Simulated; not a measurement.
The system is CdCl2.

```
CELL_PARAMETERS angstrom
1.84800 1.06694 5.82000
-1.84800 1.06694 5.82000
0.00000 -2.13389 5.82000
ATOMIC_POSITIONS crystal
Cd 0.00000 0.00000 0.00000
Cl 0.75000 0.75000 0.75000
Cl 0.25000 0.25000 0.25000
```

The cell isn't the ideal one: strained by -4 %.

* Program: an electronic-structure code
* Task: relaxation of the atoms
* Functional: PBE
* Potentials or basis: built-in PAW
* Cutoff: 420 eV (not typed: the program's choice for these potentials)
* k mesh: 8 × 8 × 8
* Occupations: fermi-dirac, width 0.05 eV
* Spin: no spin polarisation

At the start: volume 22.95 Å³/atom.

Where does the relaxation end?

Over 4 steps the energy falls by 7.9 meV/atom; space group R-3m (No. 166, to 0.05 Å).

The path:
```csv
step,energy change (eV),largest force (eV/Å)
1,0.0000,0.4378
2,-0.0123,0.2980
3,-0.0238,0.0254
4,-0.0238,0.0026
```

Final structure:
```
Cd Cl
1.0
     1.84800    1.06694    5.82000
    -1.84800    1.06694    5.82000
     0.00000   -2.13389    5.82000
Cd Cl
1 2
Direct
  0.00000 0.00000 0.00000
  0.75316 0.75316 0.75316
  0.24684 0.24684 0.24684
```

Caveat: the thresholds are loose for stress.

Timing: the PBE relaxation behind this (3 atoms in its input) needed 7 s (wall time) on 2 threads of Arm Neoverse V2, with a peak memory of 0.38 GiB. The command was `dft run input.yaml --threads 2 --pin off --max-ram 5632MiB --backend cpu --events-out ev --progress --plain --runs-dir out`. The host was shared with other jobs. The program was a development build.
